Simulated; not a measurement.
**InAs: do energies and stresses tell the same story?**

Theory: DFT PBE, scalar-relativistic, plane waves, PAW.

Settings: cutoff 420 eV, Γ-centred mesh 12×12×6 on the computed 4-atom cell, Gaussian smearing of 0.10 eV; no spin polarisation.

Relaxed cell: P6_3mc, a = 4.365 Å, b = 4.365 Å, c = 7.173 Å, α = 90.00°, β = 90.00°, γ = 120.00°, 4 atoms in the primitive cell. This wurtzite form isn't the usual stable structure of the compound.

Energies at zero smearing and pressures from the stress tensor, at volumes with shape and atoms relaxed:
```tsv
V (Å³/atom)	E − E(first) (meV/atom)	P (GPa)
26.040	0.00	8.36
26.928	-38.71	5.70
27.816	-63.92	3.46
28.703	-77.75	1.58
29.591	-82.01	0.00
30.479	-78.22	-1.33
31.367	-67.68	-2.44
32.550	-44.98	-3.66
```

**Question.** Check P = −dE/dV between neighbouring volumes, and get the bulk modulus from the pressures alone.

**Answer.** With 1 eV/Å³ = 160.2 GPa:
```
middle V (Å³/atom)  −ΔE/ΔV (GPa) mean P (GPa)
            26.484         6.986         7.028
            27.372         4.550         4.582
            28.260         2.496         2.523
            29.147         0.769         0.792
            30.035        -0.684        -0.664
            30.923        -1.902        -1.887
            31.958        -3.074        -3.050
```

The two differ by 0.04 GPa at most. The mean of two end pressures misses the average over a step by about ΔV² P″/12, up to 0.04 GPa here; with that taken off 0.00 GPa remains. Around V = 29.591 Å³/atom, the two neighbours give B = −V ΔP/ΔV = 29.591 × 2.91 / 1.775 = 48.5 GPa, against B0 = 48.2 GPa from the Birch–Murnaghan fit of the energies.

Wall time of the runs with 4 atoms in the input, where recorded: PBE fixed-volume relaxation (7 runs), 31 to 77 s each; PBE cell relaxation, 85 s; PBE single point, 1.7 min. They ran on one thread of Intel Xeon Platinum 8488C (Sapphire Rapids). Launch command: `dft run input.yaml --threads 1 --pin off --max-ram 2560MiB --backend cpu --events-out ev --progress --plain --runs-dir out`. Each time covers all that its run computed. The hosts were shared, and the program was a development build.
